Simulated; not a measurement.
# AlGaN2: a sublattice displacement scan

The task, for AlGaN2: map the energy as every Ga atom is pushed off its site.

Computed with an electronic-structure code (DFT LDA, scalar-relativistic, plane waves, PAW, unless a step's input says otherwise).

## Step 1: The system as given

The structure is trigonal, space group P3m1 (No. 156). Conventional cell: a = 3.145 Å, b = 3.145 Å, c = 5.097 Å, α = 90.00°, β = 90.00°, γ = 120.00°. Around Al (site symmetry 3m) lie 4 N at 1.89 to 1.90 Å. Around Ga (site symmetry 3m) lie 4 N at 1.93 to 1.96 Å. Around N (site symmetry 3m) lie 3 Al at 1.90 Å and 1 Ga at 1.96 Å. N (site symmetry 3m) is surrounded by 1 Al at 1.89 Å and 3 Ga at 1.93 Å.

Structure file:

```xyz
4
Lattice="3.1453 0.0000 0.0000 -1.5726 2.7239 0.0000 0.0000 0.0000 5.0969" Properties=species:S:1:pos:R:3 pbc="T T T"
Al    0.0000    0.0000    5.0931
Ga    1.5726    0.9080    2.5340
N     1.5726    0.9080    0.5699
N     0.0000    0.0000    3.2017
```

It goes back to an entry of the Materials Project, which need not be the stable form.

The cell is taken as given, not relaxed at this level.

## Step 2: The reference cell

The reference gives a free energy of -4971.9035 eV, pressure -4.99 GPa, largest force 0.178 eV/Å and gap on the mesh 2.89 eV. It was computed beforehand with the settings of the runs below.

## Step 3: Setting up a sublattice displacement scan

Every Ga atom is moved by x along the Cartesian unit vector (0.000, 0.000, 1.000); the cell and all other atoms stay fixed. Forces below are components along that vector, summed over the moved atoms.

## Step 4: x = -0.200 Å

File input.yaml:

```yaml
crystal:
  lattice:
    - [3.1452826441, 0.0, 0.0]
    - [-1.572641322, 2.7238946719, 0.0]
    - [0.0, 0.0, 5.09689373]
  atoms:
    - { symbol: Al, position: [0.0, 0.0, 0.99926377] }
    - { symbol: Ga, position: [0.6666666667, 0.3333333333, 0.457934624] }
    - { symbol: "N", position: [0.6666666667, 0.3333333333, 0.11180364] }
    - { symbol: "N", position: [0.0, 0.0, 0.62815839] }
basis:
  ecutwfc: 420
kpoints:
  mp_grid: { grid: [12, 12, 6] }
hamiltonian:
  xc: lda
scf:
  occupations: { method: gaussian, width: 0.05 }
output:
  forces: true
  stress: true
  eigenvalues: true
```

Run with:

```bash
> dft run input.yaml --threads 1 --pin off --max-ram 2560MiB --backend cpu --events-out ev --progress --plain --runs-dir out
```

## Step 5: x = 0.150 Å

Edit input.yaml of step 4 so:

```diff
@@ -7,3 +7,3 @@
     - { symbol: Al, position: [0.0, 0.0, 0.99926377] }
-    - { symbol: Ga, position: [0.6666666667, 0.3333333333, 0.457934624] }
+    - { symbol: Ga, position: [0.6666666667, 0.3333333333, 0.5266038995] }
     - { symbol: "N", position: [0.6666666667, 0.3333333333, 0.11180364] }
```

## Step 6: Point x = -0.100 Å

Edit input.yaml of step 5 so:

```diff
@@ -7,3 +7,3 @@
     - { symbol: Al, position: [0.0, 0.0, 0.99926377] }
-    - { symbol: Ga, position: [0.6666666667, 0.3333333333, 0.5266038995] }
+    - { symbol: Ga, position: [0.6666666667, 0.3333333333, 0.477554417] }
     - { symbol: "N", position: [0.6666666667, 0.3333333333, 0.11180364] }
```

## Step 7: x = 0.050 Å

Edit input.yaml of step 6 so:

```diff
@@ -7,3 +7,3 @@
     - { symbol: Al, position: [0.0, 0.0, 0.99926377] }
-    - { symbol: Ga, position: [0.6666666667, 0.3333333333, 0.477554417] }
+    - { symbol: Ga, position: [0.6666666667, 0.3333333333, 0.5069841065] }
     - { symbol: "N", position: [0.6666666667, 0.3333333333, 0.11180364] }
```

## Step 8: At x = 0.200 Å

Edit input.yaml of step 7 so:

```diff
@@ -7,3 +7,3 @@
     - { symbol: Al, position: [0.0, 0.0, 0.99926377] }
-    - { symbol: Ga, position: [0.6666666667, 0.3333333333, 0.5069841065] }
+    - { symbol: Ga, position: [0.6666666667, 0.3333333333, 0.536413796] }
     - { symbol: "N", position: [0.6666666667, 0.3333333333, 0.11180364] }
```

## Step 9: x = -0.150 Å

Edit input.yaml of step 8 so:

```diff
@@ -7,3 +7,3 @@
     - { symbol: Al, position: [0.0, 0.0, 0.99926377] }
-    - { symbol: Ga, position: [0.6666666667, 0.3333333333, 0.536413796] }
+    - { symbol: Ga, position: [0.6666666667, 0.3333333333, 0.4677445205] }
     - { symbol: "N", position: [0.6666666667, 0.3333333333, 0.11180364] }
```

## Step 10: At x = 0.100 Å

Edit input.yaml of step 9 so:

```diff
@@ -7,3 +7,3 @@
     - { symbol: Al, position: [0.0, 0.0, 0.99926377] }
-    - { symbol: Ga, position: [0.6666666667, 0.3333333333, 0.4677445205] }
+    - { symbol: Ga, position: [0.6666666667, 0.3333333333, 0.516794003] }
     - { symbol: "N", position: [0.6666666667, 0.3333333333, 0.11180364] }
```

## Step 11: At x = -0.050 Å

Edit input.yaml of step 10 so:

```diff
@@ -7,3 +7,3 @@
     - { symbol: Al, position: [0.0, 0.0, 0.99926377] }
-    - { symbol: Ga, position: [0.6666666667, 0.3333333333, 0.516794003] }
+    - { symbol: Ga, position: [0.6666666667, 0.3333333333, 0.4873643135] }
     - { symbol: "N", position: [0.6666666667, 0.3333333333, 0.11180364] }
```

## Step 12: At x = 0.175 Å

Edit input.yaml of step 11 so:

```diff
@@ -7,3 +7,3 @@
     - { symbol: Al, position: [0.0, 0.0, 0.99926377] }
-    - { symbol: Ga, position: [0.6666666667, 0.3333333333, 0.4873643135] }
+    - { symbol: Ga, position: [0.6666666667, 0.3333333333, 0.5315088478] }
     - { symbol: "N", position: [0.6666666667, 0.3333333333, 0.11180364] }
```

(Steps that only read results are left out.)

Before running it: what results should come out?

**Answer**, as computed:

```
                             quantity        value
force constant along x, over ±0.050 Å  19.28 eV/Å²
```

In words: Near the site the force constant is 19.28 eV/Å²; for the mass of Ga against a rigid frame that is a vibration of about 274 cm⁻¹. The undisturbed cell stays the lowest of the sampled points. The well is lopsided: x = -0.200 Å costs 493 meV against 300 meV on the other side, and the dearer side brings atoms closer together. The gap on the mesh stays between 2.23 and 2.92 eV.

Time and hardware: 9 of the runs behind this (LDA single point; inputs of 4 atoms) took 7.3 to 13 s of wall time each (median 8.1 s), on one thread of Intel Xeon Platinum 8259CL (Skylake/Cascade Lake). The hosts were shared, so the times are rough. The program was a development build.
